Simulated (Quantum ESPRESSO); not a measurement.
**MnIr in Quantum ESPRESSO: convergence with SCF threshold**

The system is MnIr.

```
CELL_PARAMETERS angstrom
2.72590 0.00000 0.00000
0.00000 2.72590 0.00000
0.00000 0.00000 3.64300
ATOMIC_POSITIONS crystal
Ir 0.00000 0.00000 0.00000
Mn 0.50000 0.50000 0.50000
```

```yaml
Program: Quantum ESPRESSO 7.5
Task: single point
Functional: PBE
Potentials_or_basis: unnamed-code NC SR PBE
Cutoff: 1306 eV
Density_cutoff: 5225 eV
k_mesh: 7 × 7 × 5
Occupations: cold, width 0.136 eV
Spin: collinear spin, ferromagnetic start
Starting_moments: "[0.6, 4.0] μB"
```

These are the settings of the first run; the series varies SCF threshold, with any setting tied to it.

Hardware: 1 thread of Arm Neoverse V2, with other jobs on the host.

| SCF threshold | energy less the tightest run, at zero smearing (meV/atom) | pressure (GPa) | absolute moment (μB) | SCF cycles | CPU time (s) | peak memory (GiB) |
| --- | --- | --- | --- | --- | --- | --- |
| 0.001 Ry | 1.14 | 1.87 | 3.07 | 5 | 35 | 0.13 |
| 0.0001 Ry | 0.21 | 1.11 | 3.07 | 6 | 41 | 0.13 |
| 1e-05 Ry | 0.03 | 0.83 | 3.04 | 8 | 51 | 0.13 |
| 1e-06 Ry | 0.01 | 0.50 | 3.04 | 9 | 56 | 0.13 |
| 1e-07 Ry | 0.00 | 0.32 | 3.02 | 12 | 72 | 0.13 |
| 1e-08 Ry | 0.00 | 0.34 | 3.02 | 13 | 74 | 0.13 |
| 1e-10 Ry | 0.00 | 0.32 | 3.02 | 17 | 100 | 0.13 |
| 1e-12 Ry | 0.00 | 0.32 | 3.02 | 18 | 100 | 0.13 |

Against the tightest run, the energy stays within 1 meV/atom from 0.0001 Ry on; the pressure stays within 0.1 GPa from 1e-07 Ry on; the absolute moment stays within 0.02 μB from 1e-06 Ry on. The tightest run that finished is the yardstick and may itself not be fully converged.

Caveat, for the tightest run too: the k mesh is coarse. Spin-orbit coupling is left out, which matters for the levels of Ir.
